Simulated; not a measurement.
**Phonon spectrum of W2C**

Computed with an electronic-structure code, DFT PBE, scalar-relativistic, plane waves, PAW. Cutoff 420 eV, 8×8×12 k-points (Γ-centred), Fermi-Dirac smearing of 0.15 eV. No spin polarisation. Phonons by linear response, acoustic sum rule imposed.

Equilibrium structure at this level:
```
CELL_PARAMETERS angstrom
4.72100 0.00000 0.00000
0.00000 5.28115 0.00000
0.00000 0.00000 3.03305
ATOMIC_POSITIONS crystal
W 0.25903 0.15888 0.50000
W 0.75903 0.34112 0.00000
W 0.24097 0.65888 0.00000
W 0.74097 0.84112 0.50000
C 0.00000 0.00000 0.00000
C 0.50000 0.50000 0.50000
```

It was relaxed at this level from a Materials Project cell. In a metal, frequencies and elastic constants depend on the k mesh and the smearing, soft modes and shear constants most. Spin–orbit coupling is left out, which matters for heavy elements. The q mesh is coarse, so values between its points are rough.

Force constants from linear response on a 2×1×2 q mesh.

Path: Γ–X–S–Y–Γ–Z–U–R–T–Z | X–U | Y–T | S–R. Only the points of the 2×1×2 mesh were computed; the rest is interpolation, which is rough on so few points. On the mesh no mode is imaginary. Distance along the path (Å⁻¹), then the branches (cm⁻¹, negative for imaginary):
```
0.000  0 0 0 113 116 136 137 139 141 154 168 228 617 628 648 662 679 715
0.166  29 31 46 110 112 136 138 138 139 154 168 225 616 626 650 660 676 712
0.333  56 58 86 101 112 131 132 134 143 152 168 218 615 622 656 657 668 705
0.499  76 81 91 110 118 125 128 128 142 148 174 205 614 617 652 659 668 694
0.665  84 84 100 100 124 124 130 130 141 141 188 188 614 614 653 653 681 681
0.814  86 86 100 100 123 123 128 128 140 140 190 190 614 614 653 653 681 681
0.963  89 89 102 102 120 120 122 122 139 139 195 195 614 614 653 653 682 682
1.112  95 95 104 104 111 111 121 121 138 138 199 199 614 614 653 653 682 682
1.260  101 101 103 103 104 104 120 120 138 138 200 200 614 614 653 653 682 682
1.427  91 91 97 97 112 112 126 126 139 139 199 199 615 615 655 655 682 682
1.593  85 85 87 87 117 117 134 134 140 140 197 197 618 618 662 662 681 681
1.759  79 79 88 88 114 114 138 138 140 140 195 195 622 622 668 668 681 681
1.926  76 76 93 93 110 110 140 140 140 140 195 195 623 623 670 670 681 681
2.075  59 75 90 91 106 124 138 139 141 144 183 208 621 625 667 668 674 694
2.223  40 52 65 102 112 131 138 139 140 149 174 218 619 626 657 664 676 705
2.372  20 27 34 110 115 135 137 140 140 153 169 225 617 627 650 662 678 712
2.521  0 0 0 113 116 136 137 139 141 154 168 228 617 628 648 662 679 715
2.780  33 38 63 118 118 132 138 141 147 154 168 226 615 624 651 666 683 713
3.038  67 72 114 122 127 128 137 139 152 158 170 221 609 614 660 678 692 708
3.297  96 96 124 126 134 138 142 142 148 160 182 213 603 604 674 692 700 700
3.556  105 105 130 130 132 132 146 146 152 152 200 200 600 600 688 688 700 700
3.723  104 104 127 127 130 130 149 149 155 155 199 199 604 604 687 687 704 704
3.889  102 102 122 122 128 128 152 152 161 161 196 196 614 614 685 685 710 710
4.056  98 98 118 118 128 128 154 154 167 167 192 192 622 622 684 684 716 716
4.222  96 96 116 116 129 129 155 155 170 170 191 191 626 626 684 684 718 718
4.371  97 97 115 115 127 127 156 156 170 170 191 191 626 626 685 685 717 717
4.519  99 99 114 114 125 125 158 158 169 169 192 192 626 626 688 688 715 715
4.668  102 102 113 113 123 123 161 161 167 167 193 193 626 626 691 691 711 711
4.817  103 103 112 112 122 122 163 163 164 164 194 194 626 626 693 693 709 709
4.983  104 104 114 114 122 122 160 160 167 167 193 193 623 623 692 692 708 708
5.149  106 106 120 120 123 123 156 156 170 170 189 189 614 614 689 689 705 705
5.316  108 108 123 123 126 126 153 153 172 172 186 186 604 604 688 688 703 703
5.482  109 109 123 123 128 128 152 152 172 172 184 184 600 600 687 687 701 701
5.631  108 108 124 124 128 128 151 151 168 168 188 188 600 600 688 688 701 701
5.780  107 107 126 126 130 130 149 149 160 160 194 194 600 600 688 688 701 701
5.928  106 106 129 129 131 131 147 147 155 155 198 198 600 600 688 688 700 700
6.077  105 105 130 130 132 132 146 146 152 152 200 200 600 600 688 688 700 700
6.207  85 85 101 101 123 123 131 131 143 143 188 188 615 615 655 655 682 682
6.465  90 90 106 106 128 128 133 133 152 152 189 189 618 618 667 667 688 688
6.724  95 95 111 111 128 128 147 147 161 161 191 191 622 622 678 678 703 703
6.983  96 96 115 115 128 128 154 154 169 169 191 191 625 625 684 684 716 716
7.113  76 76 93 93 110 110 140 140 140 140 195 195 623 623 670 670 681 681
7.372  86 86 98 98 114 114 132 132 153 153 193 193 620 620 674 674 682 682
7.631  95 95 116 116 125 125 128 128 165 165 188 188 612 612 682 682 688 688
7.890  104 104 122 122 127 127 144 144 172 172 184 184 604 604 686 686 697 697
8.149  109 109 123 123 128 128 152 152 172 172 184 184 600 600 687 687 701 701
8.278  100 100 102 102 108 108 121 121 139 139 200 200 614 614 655 655 682 682
8.537  100 100 104 104 120 120 127 127 149 149 199 199 618 618 671 671 685 685
8.796  106 106 108 108 115 115 148 148 159 159 196 196 622 622 689 689 692 692
9.055  104 104 112 112 120 120 162 162 164 164 194 194 626 626 692 692 707 707
```

Run time: the PBE phonon run behind this took 27 min of wall time on one thread of Intel Xeon 6975P-C (Granite Rapids), with a peak memory of 1.8 GiB. Launch command: `dft run input.yaml --threads 1 --pin off --max-ram 2560MiB --backend cpu --events-out ev --progress --plain --runs-dir out`. The host was shared with other jobs. The program was a development build.
